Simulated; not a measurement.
## CrSBr under changes of volume

One of the cells (23.554 Å³/atom); the others are scaled copies at fixed shape and fractional positions:

```
CELL_PARAMETERS angstrom
3.54046 0.00000 0.00000
0.00000 4.75547 0.00000
0.00000 0.00000 8.39404
ATOMIC_POSITIONS crystal
Br 0.50000 0.50000 0.33404
Br 0.00000 0.00000 0.66596
Cr 0.00000 0.50000 0.12126
Cr 0.50000 0.00000 0.87874
S 0.00000 0.00000 0.07050
S 0.50000 0.50000 0.92950
```

The cell is a database's computed one.

```yaml
Program: an electronic-structure code
Functional: PBE
Potentials_or_basis: built-in PAW
Cutoff: "420 eV (not typed: the program's choice for these potentials)"
k_mesh: 8 × 6 × 3
Occupations: fermi-dirac, width 0.05 eV
Spin: collinear spin, ferromagnetic start
Starting_moments: "[0.0, 0.0, 3.0, 3.0, 0.0, 0.0] μB"
```

```tsv
volume (Å³/atom)	energy over the lowest point (meV/atom)	pressure (GPa)	gap on the mesh (eV)	largest force (eV/Å)
22.141	21.41	4.9	0.48	0.568
22.612	9.61	3.2	0.46	0.371
23.083	2.65	1.6	0.44	0.189
23.554	0.00	0.2	0.43	0.140
24.026	?	?	?	?
24.497	5.94	-2.1	0.39	0.352
24.968	13.77	-3.1	0.37	0.446
```

Problem. What does the run at 24.026 Å³/atom give?

Solution. Energy over the lowest point 1.23 meV/atom; pressure -1.0 GPa; gap on the mesh 0.41 eV; largest force 0.250 eV/Å.

Worked out: A Birch-Murnaghan fit of order 3 (a polynomial in V^(-2/3)) to the other rows has its minimum at 23.63 Å³/atom with B0 = V·E''(V) = 65 GPa and B' = 4.5 at fixed shape and positions, which overstates the stiffness. It gives 1.23 meV/atom at 24.026 Å³/atom, against the run's 1.23, and -dE/dV = -1.0 GPa, against -1.0. A straight line through the other rows of the gap, of slope -0.897 eV per unit of ln V (its deformation potential), gives 0.41 eV, against the run's 0.41.

Energies are extrapolated to zero smearing.

Caveats: odd divisions of the mesh miss points on the zone boundary, where band edges often lie, so the gap on the mesh can be too wide; only a ferromagnetic start was run, and an antiferromagnetic order may lie lower in energy.

A mesh can miss the band edges. Spin-orbit coupling on Br is left out.

Run times: 7 timed runs behind this (PBE single point; inputs of 6 atoms) took 23 to 29 s of wall time each (median 25 s), on one thread of Intel Xeon at 2.3 GHz. Launch command: `dft run input.yaml --threads 1 --pin off --max-ram 3584MiB --backend cpu --events-out ev --progress --plain --runs-dir out`. The hosts were shared, so the times are rough. The program was a development build.
